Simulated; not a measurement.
# BW₂: a prediction, then the measurements

All numbers below come from DFT PBE, scalar-relativistic, plane waves, PAW.

Plane waves to 420 eV, a k mesh through Γ of 10×10×10 on the computed 6-atom cell and Gaussian smearing (0.10 eV); no spin polarisation.

Relaxed structure, symmetry kept:

```
B W
1.0
    -2.78998    2.78998    2.39520
     2.78998   -2.78998    2.39520
     2.78998    2.78998   -2.39520
B W
2 4
Cartesian
  0.0000 0.0000 1.1976
  0.0000 0.0000 3.5928
  0.9493 3.7393 0.0000
  1.8407 0.9493 0.0000
  1.8407 -0.9493 2.3952
  0.9493 1.8407 2.3952
```

| Item | Value |
| --- | --- |
| Space group | I4/mcm (No. 140) |
| Volume per atom | 12.43 Å³ |
| Formation energy from the elements' standard states (uncorrected) | -0.263 eV/atom |
| Kohn–Sham band gap | none (metal) |
| Density of states at the Fermi level | 3.58 states/eV per cell |
| Löwdin character within 0.5 eV of the Fermi level | W 5d 88 % |
| Bader charges (e) | B (2 in the cell) -0.98, W (4 in the cell) 0.49 |

Spin-orbit coupling is left out, which matters for the bands of heavy elements.

**Measured values to compare with.**

A printed reference work, data compilation, original work of 1947 reports, for a bulk crystal of BW2: lattice constant a 5.564 Å; lattice constant c 4.74 Å.

Measured lattice constant a of BW2: 5.564 Å (a printed reference work, data compilation, original work of 1947). This calculation gives 5.580 Å (+0.3 %). Measured lattice constant c of BW2: 4.74 Å (a printed reference work, data compilation, original work of 1947). This calculation gives 4.790 Å (+1.1 %). The measured value has few digits, which limits the comparison. The calculation is for 0 K without zero-point motion.

Timing: 3 timed runs behind this took 0.82 to 52 s of wall time each, on 1 to 8 threads of Arm Neoverse V2 (where recorded). Among them: PBE single point, 52 s on 2 threads. Launch command of the longest: `dft run input.yaml --threads 2 --pin off --max-ram 5120MiB --backend cpu --events-out ev --progress --plain --runs-dir out`. Some hosts were shared, and the program was a development build.
